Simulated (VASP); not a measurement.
Runs of VASP 6.6.1 on AlRh. The structure is cubic, space group Pm-3m (No. 221). The conventional cell has a = 2.977 Å, b = 2.977 Å, c = 2.977 Å, α = 90.00°, β = 90.00°, γ = 90.00°. Around Rh (site symmetry m-3m) lie 8 Al at 2.58 Å. Al (site symmetry m-3m) is surrounded by 8 Rh at 2.58 Å. The cell comes from a database or a generator and needn't be the stable form of this composition.

| level | potentials or basis | other keys | pressure (GPa) |
| --- | --- | --- | --- |
| PBEsol | VASP PAW PBE potentials, release 64 (Rh_pv, Al) | - | -1.1 |
| BLYP | VASP PAW PBE potentials, release 64 (Rh_pv, Al) | - | 12.1 |
| PW91 | VASP PAW PBE potentials, release 64 (Rh_pv, Al) | - | (b) |
| r2SCAN | VASP PAW PBE potentials, release 64 (Rh_pv, Al) | - | 0.1 |
| RPBE | VASP PAW PBE potentials, release 64 (Rh_pv, Al) | - | (c) |
| TPSS | VASP PAW PBE potentials, release 64 (Rh_pv, Al) | - | 2.1 |
| PBE | VASP PAW PBE potentials, release 64 (Rh_pv, Al) | - | 5.0 |
| revPBE | VASP PAW PBE potentials, release 64 (Rh_pv, Al) | - | 7.5 |
| AM05 | VASP PAW PBE potentials, release 64 (Rh_pv, Al) | - | -1.7 |
| LDA | VASP PAW LDA potentials, release 64 (Rh_pv, Al) | - | (a) |

Alike in all rows: task band structure; no spin polarisation; cell as given; k mesh 9 × 9 × 9; cutoff (eV) 520; smearing fermi-dirac 0.05 eV.

Problem. Fill in the values left out.

Solution. (a) -5.6; (b) 5.3; (c) 8.6.

Caveats: the PAW data sets were made with another functional, which shifts forces and pressure a little (some runs).

Timing: 10 timed runs behind this (inputs of 2 atoms) needed 16 to 67 s of wall time each (median 17 s), on one MPI rank of AMD EPYC 9R45 (Zen 5). Among them: LDA band structure, 16 s; RPBE band structure, 16 s; PW91 band structure, 16 s; PBE band structure, 17 s; BLYP band structure, 25 s; r2SCAN band structure, 67 s. Launch command: `mpirun -np 1 vasp_std > vasp.out`. The times give a sense of scale, and aren't a controlled comparison. The hosts were shared, so the times are rough.
